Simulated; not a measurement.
**EuSi: how the settings move a single-point run**

How sensitive is a single-point run of EuSi to its settings? A reference run comes first, then one run with altered input.

Computed with an electronic-structure code (reference: DFT, PBE, PAW with the program's default frozen-core files, scalar-relativistic, unless a step's input says otherwise).

## Step 1: Starting point

The structure is orthorhombic, space group Cmcm (No. 63). The conventional cell has a = 4.604 Å, b = 11.093 Å, c = 3.947 Å, α = 90.00°, β = 90.00°, γ = 90.00°. Eu (site symmetry m2m) is surrounded by 7 Si at 3.15 to 3.25 Å. Around Si (site symmetry m2m) lie 2 Si at 2.45 Å and 7 Eu at 3.15 to 3.25 Å.

Structure file:

```cif
data_structure
_symmetry_space_group_name_H-M 'P 1'
_symmetry_Int_Tables_number 1
_cell_length_a 6.0054
_cell_length_b 6.0054
_cell_length_c 3.9465
_cell_angle_alpha 90.000
_cell_angle_beta 90.000
_cell_angle_gamma 134.924
_cell_volume 100.78
loop_
_atom_site_label
_atom_site_type_symbol
_atom_site_fract_x
_atom_site_fract_y
_atom_site_fract_z
_atom_site_occupancy
Eu1 Eu 0.14181 0.85819 0.75000 1
Eu2 Eu 0.85819 0.14181 0.25000 1
Si1 Si 0.43493 0.56507 0.75000 1
Si2 Si 0.56507 0.43493 0.25000 1
```

## Step 2: Reference

Input file input.yaml:

```yaml
crystal:
  lattice:
    - [2.3018191081, -5.5467029939, 0.0]
    - [2.3018191081, 5.5467029939, 0.0]
    - [0.0, 0.0, 3.94654927]
  atoms:
    - { symbol: Eu, position: [0.14181147, 0.85818853, 0.75], spin: 7.0 }
    - { symbol: Eu, position: [0.85818853, 0.14181147, 0.25], spin: 7.0 }
    - { symbol: Si, position: [0.43492788, 0.56507212, 0.75] }
    - { symbol: Si, position: [0.56507212, 0.43492788, 0.25] }
magnetization:
  spin_polarized: true
kpoints:
  mp_grid: { grid: [7, 7, 7] }
scf:
  occupations: { method: fermi_dirac, width: 0.05 }
hamiltonian:
  xc: pbe
  pseudopotentials: { kind: paw }
output:
  forces: true
  stress: true
  eigenvalues: true
  populations: true
  write_density: true
  write_potential: true
  elf: true
  volumetric_format: npy
```

Command:

```bash
> dft run input.yaml --threads 2 --pin off --max-ram 6144MiB --backend cpu --events-out ev --progress --plain --runs-dir out
```

Excerpt of the output:

```text
[...]
Basis set: ecut = 420 eV, 1945 PW (Γ), exchange–correlation on 90×90×54 points (8 copies of the dense FFT grid, shifted against one another)
[...]
Magnetic group: BNS 63.457 (UNI 555), of the structure as read, at distance tolerance 4.7e-5 Å
k-points: 64 of 343
[...]
SCF iter   1: F=—  HF=-18806.123259 eV  |F-HF|=—  |Δ(HF+E_count)|=         —  Δρ=3.06e-2 (↑3.06e-2 ↓2.16e-2)  dr2=1.30e0  dr2_m=4.99e-1  M=13.817 μB ∫|m|=13.903 μB  β_m=0.30  ethr=3.10e-3  ⟨swp⟩=6.3  Hψ=19738  notcnv=0
[...]
preconditioner: auto → Kerker (q_TF=auto, 2.358 Å⁻¹)  [metal: Δε(μ)=0.005 eV  Ē_g=10.901 eV  σ=0.050 eV  W_gap=0.02  n_scr=26 (ndim 8)  ℏωp=22.8 eV  f_vac=0.000  D(μ)=10.81/eV (n_scr^D=136)]
[...]
SCF iter   2: F=—  HF=-18806.396317 eV  |F-HF|=—  |Δ(HF+E_count)|=   2.73e-1  Δρ=2.08e-2 (↑2.08e-2 ↓1.60e-2)  dr2=8.14e-1  dr2_m=2.34e-1  M=13.857 μB ∫|m|=13.956 μB  β_m=0.58  ethr=3.10e-3  ⟨swp⟩=2.3  Hψ=7211  notcnv=0  defer=157
[...]
SCF iter  12: F=—  HF=-18807.157572 eV  |F-HF|=—  |Δ(HF+E_count)|=   4.17e-8  Δρ=2.03e-6 (↑2.03e-6 ↓3.93e-7)  dr2=5.27e-9  dr2_m=8.11e-10  M=14.234 μB ∫|m|=14.432 μB  β_m=1.00  ethr=6.14e-11  ⟨swp⟩=2.0  Hψ=7057  notcnv=0  defer=144
SCF iter  13: F=-18807.157572 eV  HF=-18807.157572 eV  |F-HF|=1.66e-8  |Δ(HF+E_count)|=   8.63e-9  Δρ=4.22e-6 (↑4.22e-6 ↓1.57e-7)  dr2=1.64e-8  dr2_m=4.07e-9  M=14.234 μB ∫|m|=14.432 μB  ethr=1.25e-11  ⟨swp⟩=10.7  Hψ=27464  notcnv=0
[...]
SCF converged after 13 iterations
Magnetization: 14.2337 μB (28.1168 up, 13.8832 down)
[...]
Free energy (F): -18807.157572 eV
[...]
E sigma→0 (E₀):  -18807.137062 eV
[...]
Fermi energy:    10.377283 eV
[...]
  P = ⅓ Tr σ = -0.9270 GPa (-9.270 kbar)
[...]
```

Wall time 24 s (2 threads of Arm Neoverse V2, shared host); peak memory 0.64 GiB.

## Step 3: Changing settings: ecutrho_ratio 8, xc_grid 3, ecutwfc 51.4 Ry

Edit input.yaml of step 2 so:

```diff
@@ -24,5 +24,5 @@
   populations: true
-  write_density: true
-  write_potential: true
-  elf: true
-  volumetric_format: npy
+basis:
+  ecutrho_ratio: 8
+  xc_grid: 3
+  ecutwfc: "51.4 Ry"
```

Command:

```bash
> dft run input.yaml --threads 2 --pin off --max-ram 6144MiB --backend cpu --events-out ev --progress --plain --runs-dir out
```

The log of the run:

```text
Eu: projections on atomic orbitals take those of the free atom [Kr 4d10] 4f7 5s2 5p6 5d0 6s2, of charge +0.00 (hamiltonian.pseudopotentials.projection_atoms); the dataset's partial waves leave at most 1.0e-3 of an orbital's norm unspanned inside its sphere
Engine: dft
Pseudopotentials: kind: paw
Pseudopotential: Eu, paw, valence charge 17, recommended cutoff 420 eV (normal)
Pseudopotential: Si, paw, valence charge 4, recommended cutoff 420 eV (normal)
Functional definition: PBE
  parameter kappa = 0.804
  parameter beta = 0.06672455060314922
  exchange = pbe_x(kappa = kappa, mu = beta*pi^2/3)
  correlation = pbe_c(beta = beta)
Crystal: 4 atoms, lattice volume = 100.775 Å³
Basis set: ecut = 699.3326265218916 eV, 4227 PW (Γ), exchange–correlation on 225×225×150 points (27 copies of the dense FFT grid, shifted against one another)
Bands: 34, of which v1, the nominal top of the filled ones, is band 21 counted from 1 (20 counted from 0)
Symmetry: 8 space group operations
Space group: Cmcm (ITA 63), of the structure as read, at distance tolerance 4.7e-5 Å
Magnetic group: BNS 63.457 (UNI 555), of the structure as read, at distance tolerance 4.7e-5 Å
k-points: 64 of 343
Non-local potential: Eu, projectors of the file, l = 0: 3, l = 1: 2, l = 2: 2, l = 3: 3
Non-local potential: Si, projectors of the file, l = 0: 2, l = 1: 2, l = 2: 2
PAW form: soft (Blöchl's): semilocal exchange-correlation on the pseudo side does not see the compensation charge
PAW one-centre angular grid: Eu, 590 points (default); XC on 64 Gauss nodes
PAW one-centre angular grid: Si, 110 points (default); XC on 64 Gauss nodes
Initial density: superposition of atomic densities (chi_scale 0.1, normalization cell)
Starting moments: Σ|m| = 14 μB on 2 of 4 sites
Initial wavefunctions: pseudopotential atomic-orbital guess
Functional: x = pbe(κ = 0.804, μ = 0.2195149727645171), c = pbe(β = 0.06672455060314922)
iter 1 solved again at ethr=3.07e-3 eV; its pass at ethr=3.10e-3 eV (dr2=1.29e0 eV) is discarded
SCF iter   1: F=—  HF=-18806.197027 eV  |F-HF|=—  |Δ(HF+E_count)|=         —  Δρ=3.07e-2 (↑3.07e-2 ↓2.16e-2)  dr2=1.31e0  dr2_m=5.03e-1  M=13.813 μB ∫|m|=13.899 μB  β_m=0.30  ethr=3.07e-3  ⟨swp⟩=1.0  Hψ=24646  notcnv=0
Mixer restart at iter 1: flushing history
preconditioner: auto → Kerker (q_TF=auto, 2.358 Å⁻¹)  [metal: Δε(μ)=0.002 eV  Ē_g=10.898 eV  σ=0.050 eV  W_gap=0.01  n_scr=26 (ndim 8)  ℏωp=22.8 eV  f_vac=0.000  D(μ)=10.76/eV (n_scr^D=136)]
spin=Collinear: Kerker preconditioning applied to the charge; magnetization (m = ρ↑ − ρ↓) channel mixes plain (no charge-response kernel on spin).
SCF iter   2: F=—  HF=-18806.434124 eV  |F-HF|=—  |Δ(HF+E_count)|=   2.37e-1  Δρ=2.11e-2 (↑2.11e-2 ↓1.60e-2)  dr2=8.17e-1  dr2_m=2.40e-1  M=13.856 μB ∫|m|=13.953 μB  β_m=0.59  ethr=3.07e-3  ⟨swp⟩=2.6  Hψ=6863  notcnv=0
SCF iter   3: F=—  HF=-18806.873898 eV  |F-HF|=—  |Δ(HF+E_count)|=   4.40e-1  Δρ=1.26e-2 (↑1.26e-2 ↓3.98e-3)  dr2=1.94e-1  dr2_m=4.27e-2  M=14.045 μB ∫|m|=14.198 μB  β_m=0.60  ethr=1.95e-3  ⟨swp⟩=3.9  Hψ=9352  notcnv=0  defer=5
SCF iter   4: F=—  HF=-18807.076526 eV  |F-HF|=—  |Δ(HF+E_count)|=   2.03e-1  Δρ=5.09e-3 (↑5.09e-3 ↓2.60e-3)  dr2=6.06e-2  dr2_m=4.33e-3  M=14.142 μB ∫|m|=14.321 μB  β_m=0.80  ethr=4.62e-4  ⟨swp⟩=3.3  Hψ=10010  notcnv=0  defer=72
SCF iter   5: F=—  HF=-18807.164101 eV  |F-HF|=—  |Δ(HF+E_count)|=   8.76e-2  Δρ=1.83e-3 (↑1.83e-3 ↓8.50e-4)  dr2=8.80e-3  dr2_m=6.03e-4  M=14.232 μB ∫|m|=14.431 μB  β_m=0.90  ethr=1.44e-4  ⟨swp⟩=3.8  Hψ=11408  notcnv=0  defer=95
SCF iter   6: F=—  HF=-18807.164781 eV  |F-HF|=—  |Δ(HF+E_count)|=   6.79e-4  Δρ=6.69e-4 (↑6.69e-4 ↓3.17e-4)  dr2=6.37e-4  dr2_m=6.24e-5  M=14.232 μB ∫|m|=14.429 μB  β_m=0.95  ethr=2.09e-5  ⟨swp⟩=2.6  Hψ=9282  notcnv=0  defer=137
SCF iter   7: F=—  HF=-18807.165154 eV  |F-HF|=—  |Δ(HF+E_count)|=   3.74e-4  Δρ=1.20e-4 (↑7.96e-5 ↓1.20e-4)  dr2=8.55e-5  dr2_m=1.27e-6  M=14.231 μB ∫|m|=14.427 μB  β_m=0.97  ethr=1.52e-6  ⟨swp⟩=2.0  Hψ=8412  notcnv=0  defer=138
SCF iter   8: F=—  HF=-18807.166062 eV  |F-HF|=—  |Δ(HF+E_count)|=   9.08e-4  Δρ=1.15e-4 (↑1.15e-4 ↓3.18e-5)  dr2=1.26e-5  dr2_m=3.57e-6  M=14.233 μB ∫|m|=14.430 μB  β_m=0.99  ethr=2.04e-7  ⟨swp⟩=2.1  Hψ=6791  notcnv=0  defer=138
SCF iter   9: F=—  HF=-18807.166082 eV  |F-HF|=—  |Δ(HF+E_count)|=   1.95e-5  Δρ=3.76e-5 (↑3.76e-5 ↓7.53e-6)  dr2=1.43e-6  dr2_m=3.33e-7  M=14.233 μB ∫|m|=14.431 μB  β_m=0.99  ethr=3.01e-8  ⟨swp⟩=2.0  Hψ=7101  notcnv=0  defer=138
SCF iter  10: F=—  HF=-18807.166084 eV  |F-HF|=—  |Δ(HF+E_count)|=   2.88e-6  Δρ=5.84e-6 (↑5.84e-6 ↓2.73e-6)  dr2=3.48e-8  dr2_m=1.04e-8  M=14.234 μB ∫|m|=14.431 μB  β_m=1.00  ethr=3.41e-9  ⟨swp⟩=2.1  Hψ=7132  notcnv=0  defer=134
SCF iter  11: F=—  HF=-18807.166084 eV  |F-HF|=—  |Δ(HF+E_count)|=   1.63e-8  Δρ=6.02e-6 (↑6.02e-6 ↓8.24e-7)  dr2=3.50e-8  dr2_m=8.59e-9  M=14.234 μB ∫|m|=14.431 μB  β_m=1.00  ethr=8.29e-11  ⟨swp⟩=3.4  Hψ=8492  notcnv=0  defer=134
SCF iter  12: F=-18807.166085 eV  HF=-18807.166085 eV  |F-HF|=3.06e-8  |Δ(HF+E_count)|=   6.41e-8  Δρ=5.86e-6 (↑5.86e-6 ↓3.44e-7)  dr2=3.19e-8  dr2_m=7.82e-9  M=14.234 μB ∫|m|=14.431 μB  ethr=8.29e-11  ⟨swp⟩=6.5  Hψ=18459  notcnv=0
SCF 1 converged in 12 iterations: F = -18807.166085 eV  dr2 = 3.19e-8
SCF converged after 12 iterations
Magnetization: 14.2336 μB (28.1168 up, 13.8832 down)
Absolute magnetization: 14.4317 μB (∫|ρ↑−ρ↓|, with the PAW one-centre terms)
Spin contamination: 0.0622 ħ² per cell (⟨S²⟩ above its minimum at these occupations)
Per-site moments (μB) at R_I (Å): [(6.763883757428152, 1.2990080840315756), (6.763883757428153, 1.2990080840315756), (-0.036834890100313794, 1.0085777953920678), (-0.036834890100314384, 1.0085777953920678)]
Free energy (F): -18807.166085 eV
Harris-Foulkes:  -18807.166085 eV  (|F-HF|=3.06e-8)
Internal energy: -18807.125165 eV  (E = F + TS)
E sigma→0 (E₀):  -18807.145625 eV
Entropy (-TS):   -0.040919 eV (-10.230 meV/atom)
Fermi energy:    10.376982 eV
--- Per-component energies (eV) ---
  E_band       = 1.938308
  E_kinetic    = 792.394734
  E_local      = -4194.268553  (includes V_loc(G=0)·N_el)
  E_nonlocal   = 979.303847
  E_hartree    = 1683.002886
  E_xc         = -470.386520
  E_vxc        = -506.402457  (∫ρ·V_xc dr)
  E_paw        = -13791.211911  (= ΣΔE_a)
  E_vpaw       = -435.080708  (= ΣTr[D̂ρ^β])
  E_aug_tail   = 0.000000  (compensation charges beyond the density's cutoff)
  E_ewald      = -3805.959649
  E_smearing   = -0.040919  (= −TS)
  E_closure    = 0.000000  (closes the sum)
  Σ components = -18807.166085   (vs F -18807.166085, Δ=0.00e0)
--- Forces (eV/Å), atoms counted from 1 ---
  atom   1  Eu     0.00000000     0.06254105     0.00000000
  atom   2  Eu     0.00000000    -0.06254105     0.00000000
  atom   3  Si     0.00000000     0.16276312     0.00000000
  atom   4  Si     0.00000000    -0.16276312     0.00000000
  max |Σ_I F_I| component: 2.78e-17 eV/Å
--- Stress (GPa, compression-positive) ---
       -1.529733       0.000000       0.000000
        0.000000      -0.757946       0.000000
        0.000000       0.000000      -0.461852
  P = ⅓ Tr σ = -0.9165 GPa (-9.165 kbar)
--- Band table (eV; the first three rows and the last of 128) ---
  k-point 0 ↑: bands = ["-30.8087", "-30.7629", "-9.7879", "-9.5982", "-9.5020", "-9.4991", "-9.3520", "-9.3220", "0.4519", "5.0552", "7.8804", "8.1059", "8.5507", "9.3383", "9.8958", "9.9308", "9.9693", "10.0030", "10.0269", "10.0325", "10.0424", "10.0456", "10.0527", "10.0858", "10.1057", "10.1292", "10.1550", "10.2045", "11.0924", "11.6879", "12.6466", "13.1889", "13.5060", "13.5974"]
  k-point 1 ↑: bands = ["-30.8047", "-30.7634", "-9.7626", "-9.5882", "-9.5348", "-9.5013", "-9.3772", "-9.3693", "0.6551", "5.0741", "7.4569", "8.0918", "8.1210", "9.8208", "9.8268", "9.9097", "9.9384", "9.9915", "10.0132", "10.0244", "10.0536", "10.0586", "10.0703", "10.0975", "10.1058", "10.1222", "10.1483", "10.5592", "10.9687", "11.0025", "12.3674", "12.8754", "13.4422", "13.7354"]
  k-point 2 ↑: bands = ["-30.7943", "-30.7657", "-9.6935", "-9.6092", "-9.5628", "-9.5030", "-9.5025", "-9.4204", "1.2441", "4.5811", "6.8061", "8.1914", "8.5710", "9.4432", "9.5969", "9.9307", "9.9492", "9.9820", "10.0018", "10.0087", "10.0474", "10.0641", "10.0872", "10.0993", "10.1232", "10.1249", "10.1326", "10.3165", "10.4039", "10.8357", "12.5346", "12.5947", "13.4854", "14.1198"]
  k-point 63 ↓: bands = ["-27.7210", "-27.7179", "-7.5845", "-7.5581", "-7.2499", "-7.1925", "-7.0864", "-7.0578", "2.4361", "3.5903", "7.0732", "8.1241", "9.0270", "9.4804", "11.2145", "11.6989", "12.5447", "12.7133", "13.0484", "13.1620", "14.3400", "14.4128", "14.7671", "14.7735", "14.7913", "14.8010", "14.8157", "14.8235", "14.8298", "14.8472", "14.9113", "14.9805", "15.0751", "15.1848"]
--- Löwdin populations: 4 sites ---
  site symbol       q [e]    m [muB]
     0     Eu     16.8864     7.1614
     1     Eu     16.8864     7.1614
     2     Si      4.0641    -0.0609
     3     Si      4.0641    -0.0609
  spilling = 0.002354 (of n_electrons = 42.000000)
```

Run time: 42 s. Hardware: 2 threads of Arm Neoverse V2, shared host; peak memory 1.4 GiB.

Changing the numerical grids and cutoff moves the energy by -2.1 meV/atom.

## Step 4: Side by side

```csv
run,ending,energy change,pressure (GPa),abs. moment (μB),force (eV/Å),cycles,time
reference,converged,0,-0.9,14.43,0.16,13,24 s
"1: ecutrho_ratio 8, xc_grid 3, ecutwfc 51.4 Ry",converged,-2.1 meV/atom,-0.9,14.43,0.16,12,42 s
```

Times don't compare one to one where runs were asked for different outputs or read a saved state (see the inputs); cycles may leave out searches for a lower state.

Residual by cycle in the longest SCF loop of each run; runs are numbered as in the table. The quantity is the density residual dr2, in eV.

```csv
cycle,reference,run 1
1,1.3,1.31
2,0.814,0.817
3,0.206,0.194
4,0.0642,0.0606
5,0.00861,0.0088
6,5.5e-4,6.4e-4
8,1.4e-5,1.3e-5
9,1.2e-6,1.4e-6
10,3.6e-8,3.5e-8
11,2.6e-8,3.5e-8
12,5.3e-9,3.2e-8
13,1.6e-8,-
```

What this shows: Changing the numerical grids and cutoff moves the energy by -2.1 meV/atom.
